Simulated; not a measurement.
Method: DFT PBE, scalar-relativistic, plane waves, PAW. Settings: cutoff 420 eV, Γ-centred meshes spaced at most about 0.3 Å⁻¹, and about 0.25 Å⁻¹ or finer for metals (2π included), Gaussian smearing. No spin polarisation.

Each guess is relaxed in cell and atoms at zero pressure, on a coarse mesh first where it starts far from rest and then on a converged one. The steps can't lower the symmetry of the start, but it can rise. Energies are static (0 K, no zero-point motion).

Two unrelaxed guesses for Nb4N3:

A.

```
CELL_PARAMETERS angstrom
4.68971 0.00000 0.00000
0.00000 4.68971 0.00000
0.00000 0.00000 4.68971
ATOMIC_POSITIONS crystal
Nb 0.00000 0.50000 0.50000
Nb 0.50000 0.00000 0.50000
Nb 0.50000 0.50000 0.00000
Nb 0.50000 0.50000 0.50000
N 0.50000 0.00000 0.00000
N 0.00000 0.50000 0.00000
N 0.00000 0.00000 0.50000
```

B.

```
CELL_PARAMETERS angstrom
3.79211 0.00000 0.00000
-1.89606 3.28407 0.00000
0.00000 0.00000 7.33344
ATOMIC_POSITIONS crystal
Nb 0.00000 0.00000 0.50000
Nb 0.00000 0.00000 0.81874
Nb 0.00000 0.00000 0.18126
Nb 0.66667 0.33333 0.00000
N 0.66667 0.33333 0.42636
N 0.66667 0.33333 0.57364
N 0.33333 0.66667 0.00000
```

Problem. Do they relax into the same structure? If not, which is lower?

Solution. No. B ends lower, by 1.23 eV/atom. A: Pm-3m at 14.7 Å³/atom → Pm-3m at 15.0 Å³/atom; B: P-6m2 at 13.0 Å³/atom → P-6m2 at 13.7 Å³/atom. Counting N atoms around Nb (those within 1.25 times the shortest such distance or 1.15 times the sum of covalent radii, 1.27 where that leaves under three; the shortest distance is added where it exceeds 1.18 times the sum of covalent radii; a slash parts the counts of unlike sites), the end of A has Nb 4/12 from 3.3 Å and the end of B has Nb 3/6. End of A. Conventional cell: a = 4.719 Å. Nb on a site of symmetry 4/mmm is surrounded by 2 Nb at 2.36 Å and 4 N at 2.36 Å; Nb on a site of symmetry m-3m is surrounded by 6 Nb at 2.36 Å; N has 4 Nb at 2.36 Å. End of B. Conventional cell: a = 3.177 Å, c = 10.941 Å. Nb on a site of symmetry -6m2 has 6 N at 2.31 Å and 2 Nb at 2.80 Å; Nb on a site of symmetry 3m is surrounded by 3 N at 2.31 Å and 1 Nb at 2.80 Å; N on a site of symmetry 3m has 6 Nb at 2.31 Å; 2 more sites not described.

Ends held by symmetry can be saddle points. Neither end is the lowest form computed: that has space group I4/mmm (No. 139), is reached from a Materials Project cell and lies 0.70 eV/atom below the better end. Some structure types and database cells were kept out of the candidates from the start, so a known form may be missing.
